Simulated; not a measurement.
## Two states of LaVO$_{3}$

```
CELL_PARAMETERS angstrom
3.92060 0.00000 0.00000
0.00000 3.92060 0.00000
0.00000 0.00000 7.84119
ATOMIC_POSITIONS crystal
O 0.50000 0.50000 0.00000
O 0.50000 0.50000 0.50000
O 0.00000 0.50000 0.25000
O 0.00000 0.50000 0.75000
O 0.50000 0.00000 0.25000
O 0.50000 0.00000 0.75000
La 0.00000 0.00000 0.00000
La 0.00000 0.00000 0.50000
V 0.50000 0.50000 0.25000
V 0.50000 0.50000 0.75000
```

Method: PBE, with U_eff = 6.96 eV on V d (all-electron-ortho-atomic projectors); PAW, plane waves to 420 eV, 6×6×3 Γ-centred mesh, fermi-dirac occupations (width 0.1 eV), atoms fixed.

State A: V9 up, V10 up (collinear spin). State B: V9 up, V10 down (collinear spin).

**Question.** Which state is lower, and how do they differ?

**Answer.** State B is lower by 1.6 meV an atom at zero smearing.

```
state  free energy (meV/atom)  largest moment in a small sphere (μB)  net moment (μB/cell)  gap on mesh (eV)  pressure (GPa)  largest force (eV/Å)
    A                     1.6                                   1.51                  4.00              2.09             7.7                  0.11
    B                     0.0                                   1.51                  0.00              2.45             7.7                  0.10
```

Origin: a database entry at a rescaled volume. Caveats: the state breaks the symmetry of the cell; an odd or shifted mesh can miss the band edges, so this level's true gap may be smaller.

Run times: of two timed runs behind this (inputs of 10 atoms), the shorter needed 1.9 min of wall time and the longer 2.1 min, on 2 threads (processor not recorded). The program was a development build.
